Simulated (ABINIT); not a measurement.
The system is TiS.

```
Ti S
1.0
     3.26717    0.00000    0.00000
    -1.63359    2.82945    0.00000
     0.00000    0.00000    3.21706
Ti S
1 1
Direct
  0.66667 0.33333 0.00000
  0.00000 0.00000 0.50000
```

The cell comes from a database or a generator and needn't be the stable form of this composition.

Base run:

| Property | Result |
| --- | --- |
| Program | ABINIT 10.8.3 (patched build) |
| Functional | PBEsol |
| Potentials or basis | JTH PAW PBE v2.0 |
| Cutoff | 653 eV |
| k mesh | 9 × 9 × 8 |
| Occupations | fermi-dirac, width 0.05 eV |
| Spin | no spin polarisation |

Its results: band gap on the k mesh none (metal or under the smearing width); pressure -5.2 GPa.

**Question.** The run is repeated on the same cell with these changes: functional from PBEsol to WC. What comes out?

**Answer.** Band gap on the k mesh none (metal or under the smearing width); pressure -4.5 GPa.

Caveats: the PAW data sets were made with another functional, which shifts forces and pressure a little.

Wall time of the runs with 2 atoms in the input: WC single point, 35 s; PBEsol single point, 36 s. They ran on one thread of Arm Neoverse V1. Launch command: `abinit run.abi > log 2>&1`. Each time covers all that its run computed. The hosts were shared with other jobs, which can slow a run.
